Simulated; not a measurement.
# Sc3CoC4: the cost of one run

Computed with an electronic-structure code (DFT r2SCAN, PAW, plane waves, scalar-relativistic, unless a step's input says otherwise).

## (1) The system as given

Symmetry: Immm, No. 71, orthorhombic system. The conventional cell has a = 3.383 Å, b = 4.370 Å, c = 11.982 Å, α = 90.00°, β = 90.00°, γ = 90.00°. Sc (site symmetry mmm) has 8 C at 2.37 Å as nearest neighbours. Sc (site symmetry mm2) has 6 C at 2.36 Å as nearest neighbours. Co (site symmetry mmm) is surrounded by 4 C at 2.09 Å. Around C (site symmetry m) lie 1 C at 1.45 Å and 1 Co at 2.09 Å.

As a file:

```
Sc Co C
1.0
    -1.69150    2.18500    5.99100
     1.69150   -2.18500    5.99100
     1.69150    2.18500   -5.99100
Sc Co C
3 1 4
Direct
  0.00000 0.50000 0.50000
  0.68806 0.68806 0.00000
  0.31194 0.31194 0.00000
  0.50000 0.00000 0.50000
  0.04137 0.87507 0.16630
  0.70877 0.87507 0.83370
  0.95863 0.12493 0.83370
  0.29123 0.12493 0.16630
```

Atoms are counted from 1 in the order of input.yaml (C8 and so on).

The first starts: usual moment, plain SCF; no spin polarisation; spin on, no moments given (the program may seed its own), plain SCF. What is tried next depends on their ends.

“Plain SCF” means no search for lower states. 

The total moment includes the space between the atomic spheres.

## (2) Usual moment, plain SCF

input.yaml reads:

```yaml
crystal:
  lattice:
    - [-1.6915, 2.185, 5.991]
    - [1.6915, -2.185, 5.991]
    - [1.6915, 2.185, -5.991]
  atoms:
    - { symbol: Sc, position: [0.0, 0.5, 0.5] }
    - { symbol: Sc, position: [0.68806, 0.68806, 0.0] }
    - { symbol: Sc, position: [0.31194, 0.31194, 0.0] }
    - { symbol: Co, position: [0.5, 0.0, 0.5], spin: 3.0 }
    - { symbol: C, position: [0.04137, 0.87507, 0.1663] }
    - { symbol: C, position: [0.70877, 0.87507, 0.8337] }
    - { symbol: C, position: [0.95863, 0.12493, 0.8337] }
    - { symbol: C, position: [0.29123, 0.12493, 0.1663] }
magnetization:
  spin_polarized: true
hamiltonian:
  xc: r2scan
  pseudopotentials: { kind: paw }
basis:
  ecutwfc: 500
kpoints:
  mp_grid: { grid: [3, 4, 5] }
scf:
  occupations: { method: fermi_dirac, width: 0.1 }
  lower_state_search: "off"
output:
  forces: true
  stress: true
  write_density: true
  write_potential: true
  elf: true
  volumetric_format: npy
```

Command:

```console
$ dft run input.yaml --threads 2 --pin off --max-ram 5120MiB --backend cpu --events-out ev --progress --plain --runs-dir out
```

Q: Estimate wall time and peak memory on 2 threads of Arm Neoverse V2, shared host.

About 78 s, with a peak of 0.78 GiB.
